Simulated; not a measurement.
## ScAs: single point with PBE

The system is ScAs.

```xyz
2
Lattice="0.0000 2.7320 2.7320 2.7320 0.0000 2.7320 2.7320 2.7320 0.0000" Properties=species:S:1:pos:R:3 pbc="T T T"
As    2.7320    2.7320    2.7320
Sc    0.0000    0.0000    0.0000
```

```
Program             : unnamed code
Task                : single point
Functional          : PBE
Potentials or basis : built-in PAW
Cutoff              : 420 eV (not typed: the program's choice for these potentials)
k mesh              : 8 × 8 × 8
Occupations         : gaussian, width 0.017 eV
Spin                : no spin polarisation
```

* Pressure: 1.0 GPa
* Band gap on the k mesh: none (metal or under the smearing width)

Levels at points of the mesh, in eV from the Fermi level:
| k point | band 11 | band 12 | band 13 | band 14 | band 15 | band 16 |
| --- | --- | --- | --- | --- | --- | --- |
| (0.00, 0.00, 0.00) | 0.96 | 0.96 | 0.96 | 1.04 | 1.04 | 1.04 |
| (0.00, 0.00, -0.50) | -4.81 | -1.90 | -1.90 | 2.55 | 2.55 | 2.98 |
| (0.00, -0.50, -0.50) | -3.66 | -0.91 | -0.91 | -0.50 | 2.12 | 2.96 |

It took 0.5 s on 2 threads of AMD EPYC 9R45 96-Core Processor (Zen 5) (shared host), peak memory 0.38 GiB.
